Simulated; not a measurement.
Crystal: SrHI.

```
CELL_PARAMETERS angstrom
4.37100 0.00000 0.00000
0.00000 4.37100 0.00000
0.00000 0.00000 8.45000
ATOMIC_POSITIONS crystal
I 0.50000 0.00000 0.30000
I 0.00000 0.50000 0.70000
Sr 0.50000 0.00000 0.80000
Sr 0.00000 0.50000 0.20000
H 0.50000 0.50000 0.00000
H 0.00000 0.00000 0.00000
```

Base run:

| Quantity | Value |
| --- | --- |
| Program | unnamed code |
| Functional | r2SCAN |
| Potentials or basis | all-electron LAPW, scalar-relativistic |
| Cutoff | 140 eV (chosen from the basis error) |
| Basis error allowed | 0.002 eV/atom |
| k mesh | 6 × 6 × 3 |
| Occupations | fermi-dirac, width 0.05 eV |
| Spin | no spin polarisation |

Its results: band gap on the k mesh 2.72 eV, indirect (least direct gap 2.81 eV); pressure 1.1 GPa; largest force 1.839 eV/Å.

Task: After a change of settings the same cell gave: band gap on the k mesh 2.15 eV, indirect (least direct gap 2.30 eV); pressure -1.9 GPa; largest force 1.659 eV/Å. Which change was it?
A. functional from r2SCAN to PBEsol; basis error allowed from 0.002 eV/atom to 0.001 eV/atom
B. functional from r2SCAN to PBEsol
C. functional from r2SCAN to LDA

Result: C.

r2SCAN gives the wider gap, since meta-GGAs in the generalised Kohn-Sham scheme recover part of the derivative discontinuity.

Caveats: spin-orbit coupling is left out, which moves the levels of the heavy elements; forces of over 1 eV/Å show positions far from the minimum, so gaps and moduli don't describe the material at rest; the mesh misses the band edges, which the band path finds closer together (some runs).

Wall-clock times with 6 atoms in the input: PBEsol single point, 6 s; LDA band structure, 6.9 s; PBEsol band structure, 7.3 s; r2SCAN band structure, 8.4 s. They ran on 4 threads of Intel Xeon 6975P-C (Granite Rapids). Launch command: `dft run input.yaml --threads 4 --pin off --max-ram 12288MiB --backend cpu --events-out ev --progress --plain --runs-dir out`. This isn't a like-for-like benchmark. The hosts were shared, so the times are rough. The program was a development build.
